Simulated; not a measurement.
Input and command of a calculation (plane waves; scalar-relativistic PAW potentials unless the input names others):

```yaml
crystal:
  lattice:
    - [-1.70311856, 0.0, 0.0]
    - [-0.85155928, -1.47494394, 0.0]
    - [0.0, 0.0, 6.60733624]
  atoms:
    - { symbol: Ga, position: [0.3333333333, 0.3333333333, 0.1308574767] }
    - { symbol: Ga, position: [0.3333333333, 0.3333333333, 0.5507681668] }
    - { symbol: Ga, position: [0.6666666667, 0.6666666667, 0.7607235118] }
    - { symbol: Ga, position: [0.6666666667, 0.6666666667, 0.3408128218] }
    - { symbol: "N", position: [0.3333333333, 0.3333333333, 0.7089639034] }
    - { symbol: "N", position: [0.3333333333, 0.3333333333, 0.2890532133] }
    - { symbol: "N", position: [0.6666666667, 0.6666666667, 0.0790978683] }
    - { symbol: "N", position: [0.6666666667, 0.6666666667, 0.4990085584] }
basis:
  ecutwfc: 420
kpoints:
  mp_grid: { grid: [10, 10, 3] }
hamiltonian:
  xc: pbe
scf:
  occupations: { method: gaussian, width: 0.05 }
  max_iter: 80
output:
  forces: true
  eigenvalues: true
  stress: true
```

```bash
dft run input.yaml --threads 2 --pin off --max-ram 5120MiB --backend cpu --events-out ev --progress --plain --runs-dir out
```

Abridged log:
```
Basis set: ecut = 420 eV, 317 PW (Γ), exchange–correlation on 24×24×90 points (8 copies of the dense FFT grid, shifted against one another)
Bands: 44, of which v1, the nominal top of the filled ones, is band 36 counted from 1 (35 counted from 0)
Symmetry: 6 space group operations
k-points: 36 of 300 (time reversal used)
SCF iter   1: F=—  HF=-16388.461830 eV  |F-HF|=—  |Δ(HF+E_count)|=         —  Δρ=2.33e0  dr2=4.12e3  ethr=1.77e-3  ⟨swp⟩=70.2  Hψ=43135  notcnv=0  defer=47
SCF iter   2: F=—  HF=-16249.369907 eV  |F-HF|=—  |Δ(HF+E_count)|=    1.39e2  Δρ=1.82e0  dr2=2.88e3  ethr=1.77e-3  ⟨swp⟩=27.5  Hψ=19184  notcnv=0  defer=87
SCF iter   3: F=—  HF=-16721.435791 eV  |F-HF|=—  |Δ(HF+E_count)|=    4.72e2  Δρ=3.27e0  dr2=1.11e4  ethr=1.77e-3  ⟨swp⟩=45.4  Hψ=50798  notcnv=23  defer=282  recentre
SCF iter   4: F=—  HF=-16006.625374 eV  |F-HF|=—  |Δ(HF+E_count)|=    7.15e2  Δρ=6.35e-1  dr2=8.88e1  ethr=1.77e-3  ⟨swp⟩=27.8  Hψ=24309  notcnv=0  defer=190
SCF iter   5: F=—  HF=-15979.722335 eV  |F-HF|=—  |Δ(HF+E_count)|=    2.69e1  Δρ=3.10e-1  dr2=1.48e1  ethr=1.77e-3  ⟨swp⟩=21.9  Hψ=10473  notcnv=0  defer=185
SCF iter   6: F=—  HF=-15980.975828 eV  |F-HF|=—  |Δ(HF+E_count)|=    1.25e0  Δρ=2.44e-1  dr2=4.07e1  ethr=1.77e-3  ⟨swp⟩=20.7  Hψ=9557  notcnv=0  defer=183
SCF iter   7: F=—  HF=-15980.769572 eV  |F-HF|=—  |Δ(HF+E_count)|=   2.06e-1  Δρ=1.78e-1  dr2=2.67e1  ethr=1.77e-3  ⟨swp⟩=16.7  Hψ=7678  notcnv=0  defer=172
SCF iter   8: F=—  HF=-15978.433957 eV  |F-HF|=—  |Δ(HF+E_count)|=    2.34e0  Δρ=4.77e-2  dr2=8.79e-1  ethr=1.77e-3  ⟨swp⟩=13.6  Hψ=5686  notcnv=0  defer=150
   ...
SCF iter  10: F=—  HF=-15978.401783 eV  |F-HF|=—  |Δ(HF+E_count)|=   2.27e-2  Δρ=1.69e-2  dr2=1.23e-1  ethr=5.39e-5  ⟨swp⟩=12.4  Hψ=7565  notcnv=0  defer=103
SCF iter  11: F=—  HF=-15978.387281 eV  |F-HF|=—  |Δ(HF+E_count)|=   1.45e-2  Δρ=2.88e-3  dr2=2.64e-3  ethr=5.39e-5  ⟨swp⟩=10.2  Hψ=4678  notcnv=0  defer=103
SCF iter  12: F=—  HF=-15978.388346 eV  |F-HF|=—  |Δ(HF+E_count)|=   1.07e-3  Δρ=1.33e-3  dr2=7.81e-4  ethr=3.66e-6  ⟨swp⟩=6.1  Hψ=5563  notcnv=0  defer=86
SCF iter  13: F=—  HF=-15978.388314 eV  |F-HF|=—  |Δ(HF+E_count)|=   3.27e-5  Δρ=5.07e-4  dr2=4.93e-5  ethr=1.08e-6  ⟨swp⟩=5.9  Hψ=4411  notcnv=0  defer=83
SCF iter  14: F=—  HF=-15978.388295 eV  |F-HF|=—  |Δ(HF+E_count)|=   1.91e-5  Δρ=2.31e-4  dr2=9.68e-6  ethr=6.84e-8  ⟨swp⟩=6.4  Hψ=5990  notcnv=0  defer=79
SCF iter  15: F=—  HF=-15978.388295 eV  |F-HF|=—  |Δ(HF+E_count)|=   1.33e-7  Δρ=9.17e-5  dr2=1.81e-6  ethr=1.34e-8  ⟨swp⟩=6.0  Hψ=4785  notcnv=0  defer=78
SCF iter  16: F=—  HF=-15978.388295 eV  |F-HF|=—  |Δ(HF+E_count)|=   4.91e-7  Δρ=3.80e-5  dr2=4.61e-7  ethr=2.52e-9  ⟨swp⟩=5.8  Hψ=4838  notcnv=0  defer=78
SCF iter  17: F=-15978.388295 eV  HF=-15978.388295 eV  |F-HF|=5.34e-8  |Δ(HF+E_count)|=   2.04e-7  Δρ=1.08e-5  dr2=4.71e-8  ethr=1.39e-10  ⟨swp⟩=85.6  Hψ=46117  notcnv=0
SCF 1 converged in 17 iterations: F = -15978.388295 eV  dr2 = 4.71e-8
SCF converged after 17 iterations
Free energy (F): -15978.388295 eV
Harris-Foulkes:  -15978.388295 eV  (|F-HF|=5.34e-8)
Internal energy: -15978.386317 eV  (E = F + TS)
E sigma→0 (E₀):  -15978.387306 eV
Entropy (-TS):   -0.001979 eV (-0.247 meV/atom)
Fermi energy:    74.392765 eV
--- Forces (eV/Å), atoms counted from 1 ---
  atom   1  Ga     0.00000000     0.00000000   -65.90820780
  atom   2  Ga     0.00000000     0.00000000     6.27916053
  atom   3  Ga     0.00000000     0.00000000   202.81035109
  atom   4  Ga     0.00000000     0.00000000     3.59876673
  atom   5  N      0.00000000     0.00000000     6.29997033
  atom   6  N      0.00000000     0.00000000    -6.90636951
  atom   7  N      0.00000000     0.00000000  -141.40205205
  atom   8  N      0.00000000     0.00000000    -4.77178016
--- Stress (GPa, compression-positive) ---
    11633.658881       0.000000       0.000000
        0.000000   11633.658881       0.000000
        0.000000       0.000000    9427.432304
  P = ⅓ Tr σ = 10898.2500 GPa (108982.500 kbar)
```

Problem. The run was meant for a cell not far from equilibrium. Find the fault.

Solution. The fault is a lattice far too small (lattice vectors times 0.529). Setting it back cures it. The run converged all the same, with an energy at zero smearing 86.3 eV/atom above the reference's, pressure 10898.25 GPa, largest force 202.810 eV/Å, no gap on the mesh, so convergence alone doesn't show that an input is right. A reference run of the cell with lattice vectors -3.2184 0.0000 0.0000; -1.6092 -2.7872 0.0000; 0.0000 0.0000 12.4861 Å and the atoms in their places converged with pressure -1.18 GPa, largest force 1.941 eV/Å, no gap on the mesh.

The run took 15 s on 2 threads of Arm Neoverse V1, with other jobs on the host, peak memory 0.29 GiB.